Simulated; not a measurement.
A run of the program:

input.yaml

```yaml
crystal:
  lattice:
    - [2.98806613, 0.0, 0.0]
    - [0.0, 2.98806613, 0.0]
    - [0.0, 0.0, 2.98806613]
  atoms:
    - { symbol: Ni, position: [0.0, 0.0, 0.0], spin: 1.0 }
    - { symbol: Ti, position: [0.5, 0.5, 0.5], spin: 1.0 }
hamiltonian:
  xc: pbesol
  pseudopotentials: { kind: paw }
  dispersion: d3bj
magnetization:
  spin_polarized: true
kpoints:
  mp_grid: { grid: [9, 9, 9] }
scf:
  occupations: { method: fermi_dirac, width: 0.05 }
output:
  forces: true
  stress: true
relax:
  f_tol: 0.01
  max_steps: 40
  cell: { stress_tol: 0.05 }
```

Potentials or basis: built-in PAW.

Launch:

```sh
$ dft run input.yaml --threads 2 --pin off --max-ram 5632MiB --backend cpu --events-out ev --progress --plain --runs-dir out
```

Hardware: 2 threads of Intel(R) Xeon(R) Platinum 8488C (Sapphire Rapids), on a shared host.

Task: Estimate the wall time of this run.

Result: Wall time 3.8 s on 2 threads of Intel(R) Xeon(R) Platinum 8488C (Sapphire Rapids), on a shared host, peak memory 0.4 GiB. Counts: scf iterations 45, plane waves 485, k points 35, bands 20, ion steps 4.
